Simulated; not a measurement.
**K on a Mg site in MgO**

Computed with a plane-wave PAW code (scalar-relativistic, PAW set soft_2): PBEsol, collinear spin where a state has unpaired electrons to hold, 420 eV cutoff, k-mesh 2×2×2 shifted by half a step.

The relaxed host crystal (Kohn–Sham gap 4.62 eV over the whole zone):

```cif
data_structure
_symmetry_space_group_name_H-M 'P 1'
_symmetry_Int_Tables_number 1
_cell_length_a 2.9798
_cell_length_b 2.9798
_cell_length_c 2.9798
_cell_angle_alpha 60.000
_cell_angle_beta 60.000
_cell_angle_gamma 60.000
_cell_volume 18.71
loop_
_atom_site_label
_atom_site_type_symbol
_atom_site_fract_x
_atom_site_fract_y
_atom_site_fract_z
_atom_site_occupancy
Mg1 Mg 0.00000 0.00000 0.00000 1
O1 O 0.50000 0.50000 0.50000 1
```

Supercell of 32 atoms, rows of the matrix [[1,1,1],[1,1,-3],[-3,1,1]] times the cell vectors; K on a Mg site at (0.000, 0.000, 0.000) in fractions of the cell above. Atoms are relaxed at the host's cell; charged cells sit in a uniform background.

The defect was relaxed in the charges 0, -1. Distances from the K atom (Å), by shell of the perfect crystal:

| shell | perfect crystal | state A | state B |
| --- | --- | --- | --- |
| 6 O | 2.11 | 2.29 | 2.28 |

| state | moment of the cell (μB) | moment on K (μB) | gap of the cell on the mesh (eV) | carriers |
| --- | --- | --- | --- | --- |
| A | 0.00 | 0.00 | 5.98 | none in the bands |
| B | 1.00 | 0.03 | 0.00 | in a band of the host or near its edge |

On this mesh the host's own supercell has a gap of 6.07 eV.

Problem. Which state has which charge?

Solution. A has charge -1; B has charge 0.

At charge 0 a carrier lies in a band of the host or at its edge (levels aligned by the semicore states), so it isn't shown to be bound to the defect (semilocal functionals spread carriers too far and can miss a bound one), and no level is taken from that state.

No formation energy is given, since the neutral cell holds a carrier in a band.

Relaxed cell at charge -1:

```
MgO K_Mg charge -1
1.0
     4.2140    4.2140    4.2140
    -4.2140   -4.2140    4.2140
     4.2140   -4.2140   -4.2140
K Mg O
1 15 16
Direct
  0.7500 0.2500 0.0000
  0.0012 0.9988 0.0000
  0.7500 0.5012 0.7488
  0.0012 0.2500 0.7488
  0.2476 0.9988 0.7488
  0.2500 0.7500 0.0000
  0.4988 0.5012 0.0000
  0.7500 0.9988 0.2512
  0.7500 0.7500 0.5000
  0.0012 0.5012 0.5024
  0.2500 0.2500 0.5000
  0.4988 0.9988 0.4976
  0.4988 0.7476 0.7488
  0.0012 0.7524 0.2512
  0.2524 0.5012 0.2512
  0.4988 0.2500 0.2512
  0.4782 0.2500 0.7282
  0.7500 0.9782 0.7282
  0.5000 0.5000 0.5000
  0.7500 0.2500 0.5000
  0.0000 0.0000 0.5000
  0.0000 0.7500 0.7500
  0.2500 0.5000 0.7500
  0.4782 0.9782 0.0000
  0.5000 0.7500 0.2500
  0.7500 0.5218 0.2718
  0.0218 0.2500 0.2718
  0.2500 0.0000 0.2500
  0.2500 0.7500 0.5000
  0.7500 0.7500 0.0000
  0.0218 0.5218 0.0000
  0.2500 0.2500 0.0000
```

Caveats: semilocal functionals make gaps too small, which shifts levels too; small supercell, so energies and levels can be off by tenths of an eV; the atoms kept the symmetry of the start, so a distorted state could lie lower.

Timing: 6 of the runs behind this took 0.65 to 15 s of wall time each (median 2.8 s), on 8 threads of Arm Neoverse V1. For example: PBEsol single point (32 atoms), 1.4 s; PBEsol cell relaxation (2 atoms), 1.5 s; PBEsol phonon run, 4.1 s; PBEsol relaxation (2 runs, 32 atoms), 4.9 to 15 s each. Launch command: `dft run input.yaml --threads 8 --pin off --max-ram 16384MiB --backend cpu --events-out ev --progress --plain --runs-dir out`. This isn't a like-for-like benchmark. The machines were shared, so the times are rough. The program was a development build.
